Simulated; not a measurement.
# Mg3Si (Pmm2): reference runs

Aim: a first look at Mg3Si with PBEsol, on the cell as given and on a disturbed one.

Program: an electronic-structure code. These are calculated values, not measurements. Logs are shortened: lines on timing, memory, paths and dates and some standing lists are left out, and cuts for length are marked.

### Step 1. The structure

It takes space group Pmm2 (No. 25, orthorhombic). Conventional cell: a = 3.127 Å, b = 4.935 Å, c = 5.196 Å, α = 90.00°, β = 90.00°, γ = 90.00°. Si (site symmetry mm2) is surrounded by 10 Mg at 2.98 to 3.05 Å and 2 Si at 3.13 Å. Mg (site symmetry mm2) is surrounded by 10 Mg at 2.97 to 3.13 Å and 2 Si at 2.98 Å. Mg (site symmetry mm2) is surrounded by 8 Mg at 2.97 to 3.13 Å and 4 Si at 3.04 Å. Mg (site symmetry mm2) has 4 Si at 3.02 to 3.05 Å and 8 Mg at 3.04 to 3.13 Å as nearest neighbours.

The cell comes from a database or a generator and needn't be the stable form of this composition.

### Step 2. Single point, PBEsol

input.yaml

```yaml
crystal:
  lattice:
    - [3.127251, 0.0, 0.0]
    - [0.0, 4.935192, 0.0]
    - [0.0, 0.0, 5.196337]
  atoms:
    - { symbol: Si, position: [0.5, 0.0, 0.164367] }
    - { symbol: Mg, position: [0.5, 0.5, 0.841382] }
    - { symbol: Mg, position: [0.0, 0.5, 0.326476] }
    - { symbol: Mg, position: [0.0, 0.0, 0.667775] }
kpoints:
  mp_grid: { grid: [9, 6, 5] }
scf:
  occupations: { method: fermi_dirac, width: 0.05 }
hamiltonian:
  xc: pbesol
  pseudopotentials: { kind: all_electron, lapw: { basis_error: 0.001 } }
output:
  forces: true
  stress: true
  eigenvalues: true
  populations: true
```

Potentials or basis: all-electron LAPW, scalar-relativistic.

On the command line:

```console
dft run input.yaml --threads 2 --pin off --max-ram 8192MiB --backend cpu --events-out ev --progress --plain --runs-dir out
```

The log of the run:

```text
Warning: RAYON_NUM_THREADS=2 ignored (pool sized by the plan → 2); use --threads N
Si: projections on atomic orbitals take those of the free atom 1s2 2s2 2p6 3s2 3p2, of charge +0.00 (hamiltonian.pseudopotentials.projection_atoms)
Mg: projections on atomic orbitals take those of the free atom 1s2 2s2 2p6 3s2, of charge +0.00 (hamiltonian.pseudopotentials.projection_atoms)
LAPW: plane waves up to 5.868 Å⁻¹, error target 1.0e-3 eV per atom; small_component_spin mean_spin; Mg in spheres of 1.483 Å, 10 of its electrons in bands, Dirac shells []; Si in spheres of 1.483 Å, 12 of its electrons in bands, Dirac shells [] (how accurate: hamiltonian.pseudopotentials.lapw.basis_error, Limitations)
Engine: dft, aarch64-unknown-linux-gnu
Pseudopotentials: kind: all_electron
Pseudopotential: Si, LAPW, valence charge 12, lapw/all_electron/scalar/gaussian/Si, Koelling and Harmon's equation, gaussian nucleus
Pseudopotential: Mg, LAPW, valence charge 10, lapw/all_electron/scalar/gaussian/Mg, Koelling and Harmon's equation, gaussian nucleus
Functional definition: PBEsol
  exchange = pbesol_x
  correlation = pbesol_c
Crystal: 4 atoms, lattice volume = 80.198 Å³
Basis set: ecut = 131.19680800013376 eV, 273 PW (Γ), exchange–correlation at level 2
Bands: 26, of which v1, the nominal top of the filled ones, is band 21 counted from 1 (20 counted from 0)
Symmetry: 4 space group operations
Space group: Pmm2 (ITA 25), of the structure as read, at distance tolerance 4.3e-5 Å
k-points: 60 of 270 (time reversal used)
Non-local potential: Si, projectors of the file, none
Non-local potential: Mg, projectors of the file, none
Initial density: superposition of atomic densities (chi_scale 0.1, normalization cell, long waves kept (reshape's long-wave potential 0.04 eV rms))
Initial wavefunctions: plane waves of lowest kinetic energy (no species holds an atomic orbital)
Functional: x = pbesol(κ = 0.804, μ = 0.12345679012345678), c = pbesol(β = 0.046)
iter 1 solved again at ethr=2.13e-3 eV; its pass at ethr=1.00e-1 eV (dr2=8.94e-1 eV) is discarded
SCF iter   1: F=—  HF=-24196.807790 eV  |F-HF|=—  |Δ(HF+E_count)|=         —  Δρ=1.84e-2  dr2=8.96e-1  ethr=2.13e-3  ⟨swp⟩=2.0  Hψ=11047  notcnv=0
preconditioner: auto → Kerker (q_TF=auto, 2.449 Å⁻¹)  [metal: Δε(μ)=0.029 eV  Ē_g=6.589 eV  σ=0.050 eV  W_gap=0.14  n_scr=20 (ndim 8)  ℏωp=13.1 eV  f_vac=0.000  D(μ)=1.93/eV (n_scr^D=10)]
SCF iter   2: F=—  HF=-24196.627842 eV  |F-HF|=—  |Δ(HF+E_count)|=   1.80e-1  Δρ=1.05e-2  dr2=2.64e-1  ethr=2.13e-3  ⟨swp⟩=2.0  Hψ=4803  notcnv=0
SCF iter   3: F=—  HF=-24196.571947 eV  |F-HF|=—  |Δ(HF+E_count)|=   5.59e-2  Δρ=4.55e-3  dr2=4.91e-2  ethr=6.29e-4  ⟨swp⟩=2.1  Hψ=4811  notcnv=0
iter 4 solved again at ethr=1.70e-6 eV; its pass at ethr=1.17e-4 eV (dr2=7.16e-4 eV) is discarded
SCF iter   4: F=—  HF=-24196.564556 eV  |F-HF|=—  |Δ(HF+E_count)|=   7.39e-3  Δρ=8.42e-4  dr2=7.15e-4  ethr=1.70e-6  ⟨swp⟩=2.2  Hψ=7971  notcnv=0
SCF iter   5: F=—  HF=-24196.564262 eV  |F-HF|=—  |Δ(HF+E_count)|=   2.94e-4  Δρ=2.69e-4  dr2=1.04e-4  ethr=1.70e-6  ⟨swp⟩=2.0  Hψ=4543  notcnv=0
SCF iter   6: F=—  HF=-24196.564241 eV  |F-HF|=—  |Δ(HF+E_count)|=   2.10e-5  Δρ=1.05e-4  dr2=1.62e-5  ethr=2.47e-7  ⟨swp⟩=2.0  Hψ=4543  notcnv=0
SCF iter   7: F=—  HF=-24196.564239 eV  |F-HF|=—  |Δ(HF+E_count)|=   1.17e-6  Δρ=1.83e-5  dr2=5.48e-7  ethr=3.87e-8  ⟨swp⟩=2.0  Hψ=4543  notcnv=0
SCF iter   8: F=—  HF=-24196.564239 eV  |F-HF|=—  |Δ(HF+E_count)|=   1.86e-7  Δρ=7.80e-6  dr2=1.03e-7  ethr=1.30e-9  ⟨swp⟩=2.0  Hψ=4544  notcnv=0
SCF iter   9: F=-24196.564239 eV  HF=-24196.564239 eV  |F-HF|=2.04e-8  |Δ(HF+E_count)|=   2.81e-8  Δρ=3.12e-6  dr2=2.48e-8  ethr=2.46e-10  ⟨swp⟩=2.0  Hψ=4543  notcnv=0
SCF 1 converged in 9 iterations: F = -24196.564239 eV  dr2 = 2.48e-8
SCF converged after 9 iterations
Free energy (F): -24196.564239 eV
Harris-Foulkes:  -24196.564239 eV  (|F-HF|=2.04e-8)
Internal energy: -24196.546909 eV  (E = F + TS)
E sigma→0 (E₀):  -24196.555574 eV
Entropy (-TS):   -0.017330 eV (-4.332 meV/atom)
Fermi energy:    6.848058 eV
--- Per-component energies (eV) ---
  E_band       = -1779.917540
  E_kinetic    = 24232.669716
  E_xc         = -1859.256348
  E_electrostatic = -46569.960277  (all electrons and nuclei)
  E_smearing   = -0.017330  (= −TS)
  E_closure    = 0.000000  (closes the sum)
  E_atoms      = -24186.004445  (free atoms, spherical and without spin; not in F)
  Σ components = -24196.564239   (vs F -24196.564239, Δ=0.00e0)
  Basis errors (estimates in eV, not in F): energy 2.6e-4 per atom: plane waves 2.3e-4 (1.2e-4 summed), levels above the bands 6.3e-28, relativity 1.6e-8, radial functions 3.8e-5, core shells 1.3e-11; eigenvalues (radial functions only) 1.0e-6; not estimated: angular momenta, meshes, grids; target (lapw.basis_error) 1.0e-3; muffin-tin radii Mg 1.483 Å, Si 1.483 Å
--- Forces (eV/Å), atoms counted from 1 ---
  atom   1  Si     0.00000000     0.00000000    -0.02263963
  atom   2  Mg     0.00000000     0.00000000    -0.00400864
  atom   3  Mg     0.00000000     0.00000000    -0.00828709
  atom   4  Mg     0.00000000     0.00000000     0.03492682
  max |Σ_I F_I| component: 8.55e-6 eV/Å
--- Stress (GPa, compression-positive) ---
       -1.478959       0.000000       0.000000
        0.000000      -1.441755       0.000000
        0.000000       0.000000      -0.616009
  P = ⅓ Tr σ = -1.1789 GPa (-11.789 kbar)
--- Band table (eV; the first three rows and the last of 60) ---
  k-point 0: bands = ["-127.1136", "-83.4270", "-83.3902", "-83.3865", "-68.8980", "-68.8760", "-68.6955", "-35.8497", "-35.8489", "-35.8410", "-35.8279", "-35.8164", "-35.8159", "-35.6458", "-35.6447", "-35.6294", "-2.5990", "2.8523", "3.4943", "3.8014", "5.1343", "8.8019", "9.5293", "9.8570", "10.2380", "10.8072"]
  k-point 1: bands = ["-127.1136", "-83.4270", "-83.3902", "-83.3865", "-68.8980", "-68.8760", "-68.6955", "-35.8489", "-35.8487", "-35.8409", "-35.8281", "-35.8164", "-35.8159", "-35.6466", "-35.6447", "-35.6295", "-2.4602", "1.6275", "3.9483", "4.3109", "6.0233", "7.5336", "8.2952", "10.8659", "11.5683", "11.8662"]
  k-point 2: bands = ["-127.1136", "-83.4270", "-83.3902", "-83.3865", "-68.8980", "-68.8760", "-68.6955", "-35.8485", "-35.8476", "-35.8408", "-35.8283", "-35.8164", "-35.8159", "-35.6479", "-35.6447", "-35.6296", "-2.1718", "0.5896", "4.2770", "4.9624", "6.3192", "6.4395", "9.0656", "10.9710", "11.7964", "13.5733"]
  k-point 59: bands = ["-127.1136", "-83.4276", "-83.3902", "-83.3865", "-68.8966", "-68.8747", "-68.6942", "-35.8623", "-35.8497", "-35.8429", "-35.8377", "-35.8275", "-35.8124", "-35.6490", "-35.6452", "-35.6435", "0.6986", "3.5621", "3.9384", "4.3801", "5.2243", "6.3218", "6.7534", "7.2243", "11.4001", "13.1246"]
--- Löwdin populations: 4 sites ---
  site symbol       q [e]
     0     Si     15.5035
     1     Mg     11.2373
     2     Mg     11.0932
     3     Mg     11.0967
  spilling = 0.021386 (of n_electrons = 50.000000)
```

It took 12 s on 2 threads of Arm Neoverse V2, shared host; peak memory 0.34 GiB.

What came out:

| Quantity | Value |
| --- | --- |
| Free energy | -24196.5642 eV |
| Pressure | -1.2 GPa |
| Largest force | 0.035 eV/Å |
| Band gap on the k mesh | none (metal or under the smearing width) |
| Loewdin charges | Si -1.50; Mg +0.76, +0.91, +0.90 e |

Forces in eV/Å, atoms in the order of the input:
```
Si   0.000  0.000 -0.023
Mg   0.000  0.000 -0.004
Mg   0.000  0.000 -0.008
Mg   0.000  0.000  0.035
```

Caveat: the atomic charges don't sum to the cell's charge.

### Step 3. Single point, PBEsol (atoms moved at random, drawn with an rms of 0.05 Å)

input.yaml: that of step 2 with these lines changed.

```diff
@@ -6,6 +6,6 @@
   atoms:
-    - { symbol: Si, position: [0.5, 0.0, 0.164367] }
-    - { symbol: Mg, position: [0.5, 0.5, 0.841382] }
-    - { symbol: Mg, position: [0.0, 0.5, 0.326476] }
-    - { symbol: Mg, position: [0.0, 0.0, 0.667775] }
+    - { symbol: Si, position: [0.503571, -0.008624, 0.156544] }
+    - { symbol: Mg, position: [0.500669, 0.502486, 0.82933] }
+    - { symbol: Mg, position: [-0.001681, 0.50377, 0.326572] }
+    - { symbol: Mg, position: [0.0066, -0.002863, 0.674547] }
 kpoints:
```

Potentials or basis: all-electron LAPW, scalar-relativistic.

On the command line:

```console
dft run input.yaml --threads 2 --pin off --max-ram 8192MiB --backend cpu --events-out ev --progress --plain --runs-dir out
```

Run time: 24 s. Hardware: 2 threads of Arm Neoverse V2, shared host; peak memory 0.46 GiB.

The run converged. Its results:

```yaml
Free_energy: -24196.5503 eV
Pressure: -1.1 GPa
Largest_force: 0.252 eV/Å
Band_gap_on_the_k_mesh: none (metal or under the smearing width)
Loewdin_charges: Si -1.50; Mg +0.76, +0.91, +0.90 e
```

Forces in eV/Å, atoms in the order of the input:
```
Si  -0.004  0.091  0.075
Mg   0.016 -0.111  0.226
Mg   0.010 -0.099 -0.204
Mg  -0.021  0.118 -0.097
```

Stress tensor (GPa, compression positive):
```
-1.34 -0.01  0.05
-0.01 -1.28  0.07
 0.05  0.07 -0.56
```

Levels at points of the mesh, in eV from the Fermi level:
| k point | band 17 | band 18 | band 19 | band 20 | band 21 | band 22 | band 23 | band 24 | band 25 | band 26 |
| --- | --- | --- | --- | --- | --- | --- | --- | --- | --- | --- |
| (0.00, 0.00, 0.00) | -9.45 | -4.06 | -3.36 | -3.03 | -1.67 | 1.91 | 2.67 | 3.01 | 3.35 | 3.96 |
| (0.00, -0.50, 0.00) | -8.84 | -6.37 | -2.76 | -2.03 | -1.59 | -0.31 | 3.90 | 4.21 | 4.79 | 7.02 |

Caveat: the atomic charges don't sum to the cell's charge.
